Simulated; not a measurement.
# SrH4O3: 17O NMR of the central transition

Cell: a Materials Project structure (computed, not necessarily an observed phase).

```yaml
crystal:
  lattice:
    - [3.80326, 0.00000, 0.00000]
    - [0.79879, 5.73151, 0.00000]
    - [0.12189, 0.87014, 7.13586]
  atoms:
    - { symbol: Sr, position: [0.05082, 0.62065, 0.27758] }
    - { symbol: Sr, position: [0.03870, 0.37049, 0.76460] }
    - { symbol: H, position: [0.76823, 0.11473, 0.17321] }
    - { symbol: H, position: [0.18943, 0.11070, 0.17985] }
    - { symbol: H, position: [0.18382, 0.84271, 0.63694] }
    - { symbol: H, position: [0.70768, 0.91551, 0.70382] }
    - { symbol: H, position: [0.51632, 0.93586, 0.39047] }
    - { symbol: H, position: [0.61484, 0.23991, 0.46233] }
    - { symbol: H, position: [0.48663, 0.85411, 0.88498] }
    - { symbol: H, position: [0.58722, 0.44617, 0.04101] }
    - { symbol: O, position: [0.95972, 0.21675, 0.13066] }
    - { symbol: O, position: [0.97329, 0.78795, 0.59001] }
    - { symbol: O, position: [0.50021, 0.93054, 0.25579] }
    - { symbol: O, position: [0.51932, 0.99634, 0.79492] }
    - { symbol: O, position: [0.56268, 0.40077, 0.49355] }
    - { symbol: O, position: [0.42401, 0.56519, 0.96550] }
```

Atoms are numbered from 1 in the order listed; like atoms form one site, named after its first atom.

Computed with an electronic-structure code: DFT, PBE, plane waves and PAW, scalar-relativistic, 420 eV cutoff, Γ-centred 6×4×4 k-points, Fermi–Dirac smearing 0.02 eV.

17O has I = 5/2 and Q = -25.58 mb (Pyykkö 2018); at 7.05 T its Larmor frequency is ν₀ = 40.7 MHz. Only the quadrupole interaction is simulated: positions count from each site's isotropic chemical shift, and J coupling is left out, as are shift anisotropy and dipolar coupling, which fast spinning averages.

Task: Simulate the second-order pattern (fast magic-angle spinning, Gaussian broadening 0.9 kHz) of site O15 (1 H at 0.98 Å; also 4 Sr at 2.60–2.77 Å).

Result: The calculation gives C_Q = -7.79 MHz and η = 0.08, so ν_Q = 1.17 MHz and the centre of gravity lies at -220 ppm (-8.97 kHz).

```csv
offset (kHz),height
-23.22,0
-22.28,4
-21.34,6
-20.40,6
-19.46,6
-18.52,7
-17.59,7
-16.65,7
-15.71,8
-14.77,24
-13.83,78
-12.89,70
-11.95,52
-11.01,46
-10.08,44
-9.14,43
-8.20,44
-7.26,46
-6.32,50
-5.38,59
-4.44,82
-3.50,100
-2.57,33
-1.63,1
```

At O15 V_zz points along its bond to H (within 1°).

The run took 50 s of wall time (50 s of CPU time) and 0.52 GiB at its peak, on 1 thread of Arm Neoverse V2 (aarch64; 8 cores open to the job, memory cap 2.5 GiB, no GPU), a shared host with a load of 0.8 a core.
